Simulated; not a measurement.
SrGaSnH (P3m1), two-dimensional strain map

These are results of an electronic-structure code, DFT LDA, scalar-relativistic, plane waves, PAW, not measurements. Settings: plane waves to 420 eV, k-mesh 12×12×8 (Γ-centred), Gaussian smearing 0.03 eV. No spin polarisation. Energies are free energies at this smearing, counted from the undisturbed cell; pressure is positive in compression.

Zero of the scan (as given, not relaxed at this level; it stands at -3.9 GPa, and it needn't be the usual structure):

```xyz
4
Lattice="4.4829 0.0000 0.0000 -2.2415 3.8823 0.0000 0.0000 0.0000 5.1912" Properties=species:S:1:pos:R:3 pbc="T T T"
Sr    2.2415    3.8823    0.0000
Ga    2.2415    1.2941    3.1178
Sn    0.0000    2.5882    2.3469
H     2.2415    1.2941    4.8621
```

The cell is strained by p along both x and y and by q along z, fractional coordinates fixed. Points are written (p, q).

p was sampled at -0.030, -0.015, 0.000, 0.015, 0.030 and q at -0.030, -0.015, 0.000, 0.015, 0.030.

Task: Where on the computed points is the energy highest, and how high?

Result: At (0.030, 0.030): 69.5 meV/atom.

Task: Away from (0, 0), which computed point is lowest?

Result: (-0.030, -0.030): -25.4 meV/atom.

The map, in meV/atom:

| p \ q | -0.030 | -0.015 | 0.000 | 0.015 | 0.030 |
| --- | --- | --- | --- | --- | --- |
| -0.030 | -25.4 | -23.4 | -19.0 | -12.4 | -4.0 |
| -0.015 | -22.4 | -19.2 | -13.7 | -6.2 | 3.2 |
| 0.000 | -10.8 | -6.5 | 0.0 | 8.4 | 18.6 |
| 0.015 | 8.4 | 13.7 | 21.0 | 30.2 | 41.1 |
| 0.030 | 34.0 | 40.1 | 48.1 | 58.0 | 69.5 |

Run times: 25 of the runs behind this (LDA single point; inputs of 4 atoms) took 30 to 44 s of wall time each (median 32 s), on one thread of Arm Neoverse V1. Launch command: `dft run input.yaml --threads 1 --pin off --max-ram 2560MiB --backend cpu --events-out ev --progress --plain --runs-dir out`. The hosts were shared, so the times are rough. The program was a development build.
